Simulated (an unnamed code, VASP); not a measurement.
One calculation of RbCl, two programs

```
Rb Cl
1.0
     3.88487    0.00000    0.00000
     0.00000    3.88487    0.00000
     0.00000    0.00000    3.88487
Rb Cl
1 1
Cartesian
  0.0000 0.0000 0.0000
  1.9424 1.9424 1.9424
```

Measurements of this composition are mostly on another form, of space group No. 225.

Alike in both runs: functional PBEsol; k mesh 6 × 6 × 6; occupations gaussian, width 0.02 eV; no spin polarisation.

The unnamed code relaxed the structure, and its values are those at the end. VASP's run is a single point on that final structure, the one shown.

|  | VASP | unnamed code |
| --- | --- | --- |
| version | VASP 6.6.1 | unnamed code |
| potentials or method | VASP PAW PBE potentials, release 64 (Rb_sv, Cl) | scalar-relativistic, plane waves, PAW |
| plane-wave cutoff (eV) | 520 | 420 |
| valence electrons in the cell | 16 | 16 |

The unnamed code gave:

- gap on the k mesh at the Fermi level (eV): 4.95
- least direct gap on the mesh (eV): 5.04
- pressure (GPa): 0.0

Question: What did VASP give for the same quantities?

Answer: gap on the k mesh at the Fermi level (eV): 4.94; least direct gap on the mesh (eV): 5.03; pressure (GPa): 0.1.

Caveats: the PAW data sets were made with another functional, which shifts forces and pressure a little (VASP). A k mesh can miss the band edges. Expect the measured gap to be larger: semilocal functionals such as PBEsol lack the derivative discontinuity.

Time and hardware:

|  | unnamed code | VASP |
| --- | --- | --- |
| wall time | 3.7 s | not given |
| run on | 1 thread | 1 core |
| processor | Intel Xeon Platinum 8488C (Sapphire Rapids) | Intel Xeon Platinum 8259CL (Skylake/Cascade Lake) |
| launch command | `dft run input.yaml --threads 1 --pin off --max-ram 2560MiB --backend cpu --events-out ev --progress --plain --runs-dir out` | `mpirun -np 1 vasp_std > vasp.out` |

Each run was timed once on a host shared with other jobs, which can slow it. The unnamed code's time covers its whole relaxation, of 4 steps. The unnamed code was a development build. These times show the scale of the cost.
